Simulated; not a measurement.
Crystal: BaHg.

```
CELL_PARAMETERS angstrom
4.17876 0.00000 0.00000
0.00000 4.17876 0.00000
0.00000 0.00000 4.17876
ATOMIC_POSITIONS crystal
Hg 0.50000 0.50000 0.50000
Ba 0.00000 0.00000 0.00000
```

The cell comes from a database or a generator and needn't be the stable form of this composition.

Base run:

* Program: an electronic-structure code
* Functional: r2SCAN
* Potentials or basis: built-in PAW
* Cutoff: 500 eV (not typed: the program's choice for these potentials)
* k mesh: 7 × 7 × 7
* Occupations: fermi-dirac, width 0.05 eV
* Spin: no spin polarisation

Its results: band gap on the k mesh none (metal or under the smearing width); pressure -0.2 GPa.

Task: After a change of settings the same cell gave: band gap on the k mesh none (metal or under the smearing width); pressure -2.9 GPa. Which change was it?
A. functional from r2SCAN to PBEsol; cutoff from 500 eV (not typed: the program's choice for these potentials) to 420 eV (not typed: the program's choice for these potentials)
B. functional from r2SCAN to RPBE; cutoff from 500 eV (not typed: the program's choice for these potentials) to 420 eV (not typed: the program's choice for these potentials)
C. functional from r2SCAN to LDA; cutoff from 500 eV (not typed: the program's choice for these potentials) to 420 eV (not typed: the program's choice for these potentials)
D. functional from r2SCAN to PBEsol; cutoff from 500 eV (not typed: the program's choice for these potentials) to 420 eV (not typed: the program's choice for these potentials); k mesh from 7 × 7 × 7 to 5 × 5 × 5

Result: C.

Caveats: spin-orbit coupling is left out, which moves the levels of the heavy elements; the PAW data sets come from PBE, with cores solved anew for the run's functional, which leaves a small shift of forces and pressure.

Run times: 8 timed runs behind this (inputs of 2 atoms) took 2.2 to 5.9 s of wall time each (median 3.3 s), on 2 threads of Arm Neoverse V1. For example: PBEsol band structure (2 runs), 2.2 to 2.9 s each; RPBE band structure, 2.8 s; LDA band structure, 3.4 s; PBE band structure, 3.6 s; r2SCAN band structure, 5.9 s. Launch command: `dft run input.yaml --threads 2 --pin off --max-ram 5632MiB --backend cpu --events-out ev --progress --plain --runs-dir out`. This isn't a like-for-like benchmark. The hosts were shared, so the times are rough. The program was a development build.
